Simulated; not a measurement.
A series in volume scale on HfPt

Periodic Kohn-Sham DFT of a crystal at fixed atoms, scaled to volume_scale times the given cell; pressure positive in compression, energy less spherical unpolarised free atoms, largest_vzz the field gradient of largest size among the nuclei. The results are calculated, by an electronic-structure code.

The cell before it is scaled or strained (space group Pm-3m, No. 221):
```
cell vectors (Å)
   3.2300     0.0000     0.0000
   0.0000     3.2300     0.0000
   0.0000     0.0000     3.2300
atoms (fractions of the cell vectors)
Hf  0.00000  0.00000  0.00000
Pt  0.50000  0.50000  0.50000
```

Settings of every row: method all-electron LAPW; functional PBEsol; relativity scalar; k mesh 11x11x11; filling fermi-dirac; smearing width 0.03 eV; basis error target 1 meV/atom; nucleus gaussian.

Atom start moment: 0 on all atoms.

Limits: no spin-orbit coupling on heavy atoms.

| row | volume scale | V (Å³/atom) | pressure (GPa) | energy less free atoms (eV/atom) |
| --- | --- | --- | --- | --- |
| 1 | 0.94 | 15.838 | 30.254 | -8.1993 |
| 2 | 0.96 | 16.175 | 23.872 | -8.2561 |
| 3 | 0.98 | 16.512 | ? | ? |
| 4 | 0.99 | 16.681 | 15.573 | -8.318 |
| 5 | 1 | 16.849 | 13.093 | -8.333 |
| 6 | 1.01 | 17.018 | 10.731 | -8.3456 |
| 7 | 1.02 | 17.186 | 8.478 | -8.3556 |
| 8 | 1.04 | 17.523 | 4.266 | -8.369 |
| 9 | 1.06 | 17.86 | 0.41 | -8.3738 |

Question: what pressure and energy less free atoms should row 3 give?

Worked fit of pressure. Take u = (V_r/V)^(2/3) − 1 with V_r = 16.934 Å³ an atom, which is twice the finite (Eulerian) strain; such expansions in the strain, on which the Birch-Murnaghan equation of state is built, carry the rest volume and the bulk modulus. The shown rows have u = 0.04562, 0.03104, 0.01009, 0.00336, -0.00329, -0.0098, -0.02254, -0.03487. Least squares give pressure = 11.8868 + 356.001 × u + 877.59 × u² + 3139 × u³ GPa; a parabola predicts inner rows, each left out in turn, worse (root mean square 0.049 against 0.0072 GPa). The rows lie off it by 0.002, -0.004, 0.002, 0.000, 0.006, -0.001, -0.006, 0.003 (root mean square 0.0036 GPa). The withheld row has u = 0.01697, so the fit gives 11.8868 + 356.001 × (0.01697) + 877.59 × (0.01697)² + 3139 × (0.01697)³ = 18.196 GPa.

The calculation gave 18.186 GPa. The fit lies 0.010 GPa (0.034 % of the column's range) above it; its largest miss of a shown row is 0.006 GPa.

Worked fit of energy less free atoms. Take u = (V_r/V)^(2/3) − 1 with V_r = 16.934 Å³ an atom, which is twice the finite (Eulerian) strain; such expansions in the strain, on which the Birch-Murnaghan equation of state is built, carry the rest volume and the bulk modulus. The shown rows have u = 0.04562, 0.03104, 0.01009, 0.00336, -0.00329, -0.0098, -0.02254, -0.03487. Least squares give energy less free atoms = −8.33967 + 1.887 × u + 26.058 × u² eV/atom; a straight line predicts inner rows, each left out in turn, worse (root mean square 0.014 against 7.4e-05 eV/atom). The rows lie off it by 0.0001, -0.0001, 0.0000, 0.0000, 0.0000, 0.0001, 0.0000, 0.0000. The withheld row has u = 0.01697, so the fit gives −8.33967 + 1.887 × (0.01697) + 26.058 × (0.01697)² = -8.3001 eV/atom.

The calculation gave -8.3002 eV/atom. The fit lies 0.0001 eV/atom (0.057 % of the column's range) above it, one unit of the last digit.

Cost: 9 timed runs behind this (inputs of 2 atoms) took 19 to 27 s of wall time each (median 21 s), on one thread of Intel Xeon 6975P-C (Granite Rapids). Launch command: `dft run input.yaml --threads 1 --pin off --max-ram 3072MiB --backend cpu --events-out ev --progress --plain --runs-dir out`. The hosts were shared with other jobs. The program was a development build.
